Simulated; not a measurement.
## CaTiO₃ — 43Ca NMR of the central transition

Cell: a computed structure from the Materials Project (it need not be an observed phase), taken as it stands.

```cif
data_CaTiO3
_symmetry_space_group_name_H-M 'Cmcm'
_symmetry_Int_Tables_number 63
_cell_length_a 7.6126
_cell_length_b 7.6929
_cell_length_c 7.6851
_cell_angle_alpha 90.000
_cell_angle_beta 90.000
_cell_angle_gamma 90.000
loop_
_atom_site_label
_atom_site_type_symbol
_atom_site_symmetry_multiplicity
_atom_site_Wyckoff_symbol
_atom_site_fract_x
_atom_site_fract_y
_atom_site_fract_z
Ca1 Ca 4 c 0.5000 0.9856 0.2500
Ca3 Ca 4 c 0.5000 0.4891 0.2500
Ti Ti 8 d 0.2500 0.2500 0.5000
O9 O 8 g 0.7049 0.7552 0.2500
O13 O 8 f 0.5000 0.2088 0.0440
O17 O 8 e 0.2058 0.0000 0.0000
```

One atom of each set is listed; the run and its k-mesh use a cell of 20 atoms with edges of 5.41, 5.41, 7.69 Å.

Level of theory: DFT, r2SCAN, plane waves and PAW, scalar-relativistic, 500 eV cutoff, Γ-centred 4×4×3 k-points, Fermi–Dirac smearing 0.02 eV.

43Ca has I = 7/2 and Q = -40.80 mb (Pyykkö 2018); at 23.5 T its Larmor frequency is ν₀ = 67.4 MHz. Only the quadrupole interaction is simulated: positions count from each site's isotropic chemical shift, and J coupling is left out, as are shift anisotropy and dipolar coupling, which fast spinning averages.

The Ca sites: Ca1 (2 atoms; 4 O at 2.34–2.36 Å; also 8 O at 2.71–3.06 Å); Ca3 (2 atoms; 10 O at 2.48–2.88 Å; also 2 O at 3.24 Å).

Fitted components of the simulated spectrum:

```
component  |C_Q| (MHz)     η
        A         1.80  0.92
        B         4.15  0.65
```

Q: Which site most likely gives which component?

A: By the calculation, A is Ca3, B is Ca1. Like point charges on the first shell alone (each adding as 1/d³) would give the same order.

The run behind this (20 atoms in its input) needed 58 s on one thread of Arm Neoverse V2. Command: `dft run input.yaml --threads 1 --pin off --max-ram 2560MiB --backend cpu --events-out ev --progress --plain --runs-dir out`. The host was shared, and the program was a development build.
